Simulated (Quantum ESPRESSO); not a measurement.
Set up this calculation in Quantum ESPRESSO 7.5, as the native input.

```yaml
Task: single point
Functional: PBE
Potentials_or_basis: SSSP 1.3 efficiency PBE
Cutoff: 816 eV
Density_cutoff: 5987 eV
k_mesh: 7 × 7 × 5
Occupations: fermi-dirac, width 0.05 eV
Spin: no spin polarisation
Mixing_beta: 0.5
Most_SCF_iterations: 120
SCF_threshold: 8e-10 Ry
```

TePd:

```xyz
4
Lattice="4.1521 0.0000 0.0000 -2.0760 3.5958 0.0000 0.0000 0.0000 5.6719" Properties=species:S:1:pos:R:3 pbc="T T T"
Te    2.0794    1.2128    4.2479
Te    0.0072    2.4001    1.3812
Pd    0.0391    0.0422    2.8856
Pd   -0.0661    0.0167    0.0029
```

The cell isn't the ideal one: atoms moved at random, drawn with an rms of 0.05 Å.

The input as run:

pw.in

```
&CONTROL
  calculation = 'scf'
  prefix = 'pwscf'
  outdir = './tmp'
  pseudo_dir = './pseudo'
  tprnfor = .true.
  tstress = .true.
  disk_io = 'nowf'
/
&SYSTEM
  ibrav = 0
  nat = 4
  ntyp = 2
  ecutwfc = 60
  ecutrho = 440
  nbnd = 33
  occupations = 'smearing'
  smearing = 'fd'
  degauss = 0.00367493
/
&ELECTRONS
  conv_thr = 8d-10
  electron_maxstep = 120
  mixing_beta = 0.5
/
ATOMIC_SPECIES
Te   127.6000 Te_pbe_v1.uspp.F.UPF
Pd   106.4200 Pd_ONCV_PBE-1.0.oncvpsp.upf
CELL_PARAMETERS angstrom
   4.1521000000    0.0000000000    0.0000000000
  -2.0760500000    3.5958240791    0.0000000000
   0.0000000000    0.0000000000    5.6719000000
ATOMIC_POSITIONS crystal
Te     0.6694350000    0.3372750000    0.7489340000
Te     0.3354670000    0.6674640000    0.2435080000
Pd     0.0152850000    0.0117230000    0.5087570000
Pd    -0.0135870000    0.0046490000    0.0005150000
K_POINTS automatic
7 7 5 0 0 0
```

Potentials or basis: SSSP 1.3 efficiency PBE.

Run with:

```sh
$ OMP_NUM_THREADS=1 pw.x -in pw.in > pw.out
```

It gave:

```json
{
 "Pressure": "5.8 GPa",
 "Largest force": "0.496 eV/Å",
 "Band gap on the k mesh": "none (metal or under the smearing width)"
}
```

Wall time 5.2 min on 1 thread of Arm Neoverse V2, with other jobs on the host, peak memory 0.52 GiB.
